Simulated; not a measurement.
**Strain and the gap of ZrS2 (P-3m1)**

A 3-atom cell of ZrS2 (P-3m1) from a materials database, relaxed with r2SCAN+rVV10. The symmetry is P-3m1 (No. 164, trigonal); conventional cell a = 3.674 Å, c = 5.857 Å, 22.83 Å³ an atom. Around Zr lie 6 S at 2.57 Å; around S lie 3 Zr at 2.57 Å.

The axes x, y and z are those of this cell:
```xyz
3
Lattice="3.6744 0.0000 0.0000 -1.8372 3.1821 0.0000 0.0000 0.0000 5.8571" Properties=species:S:1:pos:R:3 pbc="T T T"
Zr    0.0000    0.0000    0.0000
S     1.8372    1.0607    4.4149
S     0.0000    2.1214    1.4422
```

Unstrained: PBE gives an indirect gap of 0.877 eV, from k = (-0.089, 0.042, 0) to L; the least direct gap is 1.502 eV at Γ. r2SCAN gives an indirect gap of 1.181 eV, from k = (-0.089, 0.042, 0) to L; the least direct gap is 1.811 eV at Γ. The HSE06 gap is indirect, 1.666 eV (k = (-0.089, 0.042, 0) to L), below the direct gap of 2.381 eV at Γ. Meshes: PBE 12×12×4, r2SCAN 12×12×4, HSE06 6×6×4. Strains are changes of length per length, and xy shears are angles. After each strain the atoms were relaxed again with r2SCAN+rVV10 within the symmetry that the strain leaves, so tilts or polar shifts that break it weren't tested; points keep the names that they have in the unstrained zone. The values are computed, spin-unpolarised, and not measurements.

Changes of the least gap in eV (an overlap counts as a negative gap):
```json
{"strain": "xy shear, engineering strain (angle) +1.65 %", "volume change (%)": "0.0", "space group": "P-1", "PBE": "-0.031", "r2SCAN": "-0.033", "HSE06": "-0.036"}
{"strain": "isotropic -3.71 % on every length", "volume change (%)": "-10.7", "space group": "P-3m1", "PBE": "-0.512", "r2SCAN": "-0.525", "HSE06": "-0.591"}
```

Xy shear, engineering strain (angle) +1.65 %. HSE06: the gap goes from 1.666 to 1.630 eV (-0.036 eV); the edges go from (-0.089, 0.042, 0) → L to (-0.068, 0.089, 0) → L. Stress change with PBE, compression positive: xx -0.01, yy +0.02, zz -0.01, xy -0.86, xz +0.05 GPa.

Isotropic -3.71 % on every length. HSE06: the gap goes from 1.666 to 1.075 eV (-0.591 eV); the edges go from (-0.089, 0.042, 0) → L to Γ → L. Stress change with PBE, compression positive: xx +7.75, yy +7.75, zz +3.51 GPa.

Where an edge lies off the special points, it is a point of the mesh or the k point where a search put PBE's edge or least direct gap, reused for the other functionals, whose own edges may lie a little apart.

Coordinates of k points refer to the reciprocal vectors of the primitive cell of the runs.

The meshes of the hybrids are coarse, so their gaps aren't converged to the digits shown.

Wall time of the runs with 3 atoms in the input: PBE single point (3 runs), 1.3 to 4.7 s each; r2SCAN single point (3 runs), 3 to 12 s each; HSE06 single point (3 runs), 35 to 73 s each. They ran on 4 threads of Arm Neoverse V1 or Intel Xeon Platinum 8259CL (Skylake/Cascade Lake). Launch command: `dft run input.yaml --threads 4 --pin off --max-ram 5529MiB --backend cpu --events-out ev --progress --plain --runs-dir out`. The times give a sense of scale, and aren't a controlled comparison. The hosts were shared, so the times are rough. The program was a development build.
